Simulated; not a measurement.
## TiRu: pressure and energy less free atoms against volume scale

All results are calculated. Periodic Kohn-Sham DFT of a crystal at fixed atoms, scaled to volume_scale times the given cell; pressure positive in compression, energy less spherical unpolarised free atoms, largest_vzz the field gradient of largest size among the nuclei.

The cell before it is scaled or strained (space group Pm-3m, No. 221):
```
CELL_PARAMETERS angstrom
3.06960 0.00000 0.00000
0.00000 3.06960 0.00000
0.00000 0.00000 3.06960
ATOMIC_POSITIONS crystal
Ti 0.00000 0.00000 0.00000
Ru 0.50000 0.50000 0.50000
```

Settings of every row: method all-electron LAPW; functional PBEsol; relativity scalar; k mesh 11x11x11; filling fermi-dirac; smearing width 0.05 eV; basis error target 0.25 meV/atom; nucleus gaussian.

Atom start moment: 0 on all atoms.

Limits: the cell comes from a prototype or a list of computed structures and needn't be the stable phase.

| row | volume scale | V (Å³/atom) | pressure (GPa) | energy less free atoms (eV/atom) |
| --- | --- | --- | --- | --- |
| 1 | 0.95 | 13.738 | 6.971 | -9.4414 |
| 2 | 0.975 | 14.1 | 0.482 | -9.4496 |
| 3 | 1 | 14.461 | -5.171 | -9.4442 |
| 4 | 1.025 | 14.823 | ? | ? |
| 5 | 1.05 | 15.185 | -14.398 | -9.3991 |

Question: what pressure and energy less free atoms should row 4 give?

Worked fit of pressure. Take u = (V_r/V)^(2/3) − 1 with V_r = 14.28 Å³ an atom, which is twice the finite (Eulerian) strain; such expansions in the strain, on which the Birch-Murnaghan equation of state is built, carry the rest volume and the bulk modulus. The shown rows have u = 0.02613, 0.00849, -0.00836, -0.04014. Least squares give pressure = −2.4323 + 335.5 × u + 931.88 × u² GPa; a straight line predicts inner rows, each left out in turn, worse (root mean square 0.64 against 0.0025 GPa). The rows lie off it by 0.000, -0.001, 0.001, 0.000. The pressure vanishes at u = 0.0071, or V = 14.13 Å³ an atom, and there the bulk modulus at fixed shape and fractions is B = −V dP/dV = (2/3)(1 + u) dP/du = 234 GPa. The withheld row has u = -0.02457, so the fit gives −2.4323 + 335.5 × (-0.02457) + 931.88 × (-0.02457)² = -10.113 GPa.

The calculation gave -10.099 GPa. The fit lies 0.014 GPa (0.066 % of the column's range) below it; its largest miss of a shown row is 0.001 GPa.

Worked fit of energy less free atoms. Take u = (V_r/V)^(2/3) − 1 with V_r = 14.28 Å³ an atom, which is twice the finite (Eulerian) strain; such expansions in the strain, on which the Birch-Murnaghan equation of state is built, carry the rest volume and the bulk modulus. The shown rows have u = 0.02613, 0.00849, -0.00836, -0.04014. Least squares give energy less free atoms = −9.44848 − 0.3211 × u + 22.653 × u² eV/atom; a straight line predicts inner rows, each left out in turn, worse (root mean square 0.016 against 4.4e-05 eV/atom). All shown rows lie on it to the printed digit. Its lowest point lies at u = 0.0071, or V = 14.13 Å³ an atom, and the curvature there gives the bulk modulus at fixed shape and fractions, B = (4/9)(1 + u)² E″(u)/V = 232 GPa. The withheld row has u = -0.02457, so the fit gives −9.44848 − 0.3211 × (-0.02457) + 22.653 × (-0.02457)² = -9.4269 eV/atom.

The calculation gave -9.4268 eV/atom. The fit lies 0.0001 eV/atom (0.2 % of the column's range) below it, one unit of the last digit.

Time and hardware: 5 timed runs behind this (inputs of 2 atoms) took 24 to 33 s of wall time each (median 26 s), on one thread (processor not recorded). Launch command: `dft run input.yaml --threads 1 --pin off --max-ram 2048MiB --backend cpu --events-out ev --progress --plain --runs-dir out`. The program was a development build.
